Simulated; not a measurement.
Wires are cut from relaxed bulk FeCo (Pm-3m, 11.51 Å³/atom, gap on the mesh 0.00 eV); atoms and period are relaxed, and energies count from that bulk.

Method: DFT PBE, scalar-relativistic, plane waves, PAW.

Cutoff 420 eV, Gaussian smearing of 0.05 eV, energies at zero smearing, symmetry of each start kept, collinear spin where a moment is listed.

| start | atoms | k mesh | excess energy (eV per host atom) | line energy (eV/Å) | period (Å) | gap on the mesh (eV) | size of the moment (μB per cell) |
| --- | --- | --- | --- | --- | --- | --- | --- |
| [001] wire, 12 host atoms a period | 12 | 1×1×19 | 0.945 | 4.207 | 2.696 | 0 | 28.63 |
| [001] wire, 16 host atoms a period | 16 | 1×1×19 | 0.813 | 4.817 | 2.701 | 0 | 37.28 |

Only parallel moments were tried here.

Each run keeps its start's symmetry and one magnetic start, so lower states can exist.

Cost: 2 runs of about 3.7 core-hours in all, on Intel Xeon Processor @ 2.50GHz (Skylake/Cascade Lake) (shared hosts).